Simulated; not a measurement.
Relaxation of Mg₁₆BO₁₆

Method: DFT PBE, scalar-relativistic, plane waves, PAW. Run with 420 eV cutoff, 2×2×2 k-mesh, shifted by half a step, Gaussian smearing of 0.01 eV, collinear spin.

What was changed: B interstitial, charge +0, atoms relaxed at the host's cell.

In a supercell of 33 atoms the defect feels its periodic images.

Command:

```bash
dft run input.yaml --threads 4 --pin off --max-ram 10240MiB --backend cpu --events-out ev --progress --plain --runs-dir out
```

Input:

```yaml
crystal:
  lattice:
    - [-4.2535896556, 4.2535896556, -4.2535896556]
    - [4.2535896556, 4.2535896556, 4.2535896556]
    - [4.2535896556, -4.2535896556, -4.2535896556]
  atoms:
    - { symbol: Mg, position: [0.25, 0.75, 0.0] }
    - { symbol: Mg, position: [0.0017606257, 0.0030112914, -0.0059376502], spin: 0.111 }
    - { symbol: Mg, position: [0.5, 0.75, 0.75] }
    - { symbol: Mg, position: [0.7509483824, 0.2437844198, -0.0059057415], spin: 0.111 }
    - { symbol: Mg, position: [0.25, 0.0, 0.75] }
    - { symbol: Mg, position: [0.5, 0.5, 0.0] }
    - { symbol: Mg, position: [0.0067618084, 0.2490033567, 0.745236506], spin: 0.111 }
    - { symbol: Mg, position: [0.75, 0.75, 0.5] }
    - { symbol: Mg, position: [0.5, 0.0, 0.5] }
    - { symbol: Mg, position: [0.75, 0.5, 0.75] }
    - { symbol: Mg, position: [0.0, 0.75, 0.25] }
    - { symbol: Mg, position: [0.25, 0.25, 0.5] }
    - { symbol: Mg, position: [0.0, 0.5, 0.5] }
    - { symbol: Mg, position: [0.75, 0.0, 0.25] }
    - { symbol: Mg, position: [0.5, 0.25, 0.25] }
    - { symbol: Mg, position: [0.2414461923, 0.4924743696, 0.2379417448], spin: 0.111 }
    - { symbol: O, position: [0.25, 0.5, 0.75] }
    - { symbol: O, position: [0.0, 0.75, 0.75] }
    - { symbol: O, position: [0.5, 0.5, 0.5] }
    - { symbol: O, position: [0.7614524995, -0.0081102367, 0.7466286931], spin: 0.111 }
    - { symbol: O, position: [0.25, 0.75, 0.5] }
    - { symbol: O, position: [0.5, 0.25, 0.75] }
    - { symbol: O, position: [0.0, 0.0, 0.5] }
    - { symbol: O, position: [0.75, 0.5, 0.25] }
    - { symbol: O, position: [0.5, 0.75, 0.25] }
    - { symbol: O, position: [0.75, 0.25, 0.5] }
    - { symbol: O, position: [-0.004750103, 0.4977842897, -0.0010725237], spin: 0.111 }
    - { symbol: O, position: [0.25, 0.0, 0.25] }
    - { symbol: O, position: [0.0089922088, 0.2632862945, 0.2537382314], spin: 0.111 }
    - { symbol: O, position: [0.75, 0.75, 0.0] }
    - { symbol: O, position: [0.5, 0.0, 0.0] }
    - { symbol: O, position: [0.2651927082, 0.2448178483, 0.0015860073], spin: 0.111 }
    - { symbol: B, position: [0.0006428521, 0.2462176013, -0.0172823453], spin: 0.111 }
  host:
    lattice:
      - [0.0, 2.1267948278, 2.1267948278]
      - [2.1267948278, 0.0, 2.1267948278]
      - [2.1267948278, 2.1267948278, 0.0]
    atoms:
      - { symbol: Mg, position: [0.0, 0.0, 0.0] }
      - { symbol: O, position: [0.5, 0.5, 0.5] }
basis:
  ecutwfc: 420
  xc_grid: 2
kpoints:
  mp_grid: { grid: [2, 2, 2], shift: [0.5, 0.5, 0.5] }
hamiltonian:
  xc: pbe
scf:
  occupations: { method: gaussian, width: 0.01 }
output:
  forces: true
  stress: false
  eigenvalues: true
  populations: true
  charged_corrections:
    defect_position: [0.0, 0.25, 0.0]
    epsilon: [[11.1915, 0.0, 0.0], [0.0, 11.1915, 0.0], [0.0, 0.0, 11.1915]]
  write_density: true
  write_potential: true
  elf: true
  volumetric_format: npy
magnetization:
  spin_polarized: true
relax:
  adjacent_minimum: "off"
  f_tol: 0.025
  max_steps: 45
```

F is the free energy.

At steps 12, 17 the energy rises: a step can overshoot before the optimiser corrects it.

Steps:

```
step F − F(1) (eV) largest force component (eV/Å)
   1         0.0000                           4.839
   2        -3.0340                           3.152
   3        -5.4542                           1.664
   4        -6.3353                           1.147
   5        -6.5203                           1.394
   6        -6.7197                           0.912
   7        -6.9906                           1.274
   8        -7.2986                           1.230
   9        -7.6073                           0.984
  10        -8.0078                           0.492
  11        -8.3299                           0.355
  12        -8.1622                           3.387
  13        -8.4692                           0.684
  14        -8.5564                           0.714
  15        -8.6432                           0.881
  16        -8.7167                           0.330
  17        -8.3721                           1.368
  18        -8.7263                           0.172
  19        -8.7255                           0.207
  20        -8.7286                           0.103
  21        -8.7294                           0.030
  22        -8.7295                           0.013
```

Relaxed structure:

```yaml
crystal:
  lattice:
    - [-4.25359, 4.25359, -4.25359]
    - [4.25359, 4.25359, 4.25359]
    - [4.25359, -4.25359, -4.25359]
  atoms:
    - { symbol: Mg, position: [0.25891, 0.75331, 0.00430] }
    - { symbol: Mg, position: [0.03558, 0.00679, 0.02366] }
    - { symbol: Mg, position: [0.49491, 0.73589, 0.76110] }
    - { symbol: Mg, position: [0.76535, 0.27807, 0.03185] }
    - { symbol: Mg, position: [0.27025, 0.00689, 0.75461] }
    - { symbol: Mg, position: [0.51122, 0.50816, 0.00848] }
    - { symbol: Mg, position: [0.03254, 0.26548, 0.74962] }
    - { symbol: Mg, position: [0.77407, 0.74866, 0.49149] }
    - { symbol: Mg, position: [0.49816, 0.00737, 0.47763] }
    - { symbol: Mg, position: [0.76059, 0.50754, 0.75678] }
    - { symbol: Mg, position: [0.01096, 0.75558, 0.25424] }
    - { symbol: Mg, position: [0.26241, 0.25845, 0.50559] }
    - { symbol: Mg, position: [0.01008, 0.50592, 0.50720] }
    - { symbol: Mg, position: [0.76261, 0.00708, 0.25621] }
    - { symbol: Mg, position: [0.51255, 0.26084, 0.25798] }
    - { symbol: Mg, position: [0.25990, 0.50652, 0.25624] }
    - { symbol: O, position: [0.25916, 0.50748, 0.75673] }
    - { symbol: O, position: [0.01671, 0.75098, 0.75640] }
    - { symbol: O, position: [0.51409, 0.51349, 0.50826] }
    - { symbol: O, position: [0.61730, 0.00658, 0.74804] }
    - { symbol: O, position: [0.23417, 0.73702, 0.48749] }
    - { symbol: O, position: [0.50431, 0.27689, 0.75754] }
    - { symbol: O, position: [0.02077, 0.00705, 0.49756] }
    - { symbol: O, position: [0.75865, 0.50671, 0.25634] }
    - { symbol: O, position: [0.50853, 0.75446, 0.25334] }
    - { symbol: O, position: [0.76111, 0.25992, 0.50568] }
    - { symbol: O, position: [0.00757, 0.50051, 0.00172] }
    - { symbol: O, position: [0.26147, 0.00704, 0.25656] }
    - { symbol: O, position: [0.01257, 0.25828, 0.26140] }
    - { symbol: O, position: [0.76130, 0.75553, 0.01034] }
    - { symbol: O, position: [0.50509, 0.00710, 0.02404] }
    - { symbol: O, position: [0.27274, 0.26312, 0.01247] }
    - { symbol: B, position: [0.79682, 0.00758, 0.76405] }
```

The run converged. The run took 5 min on 4 threads of Intel(R) Xeon(R) Platinum 8488C (Sapphire Rapids), with other jobs on the host, peak memory 1.4 GiB.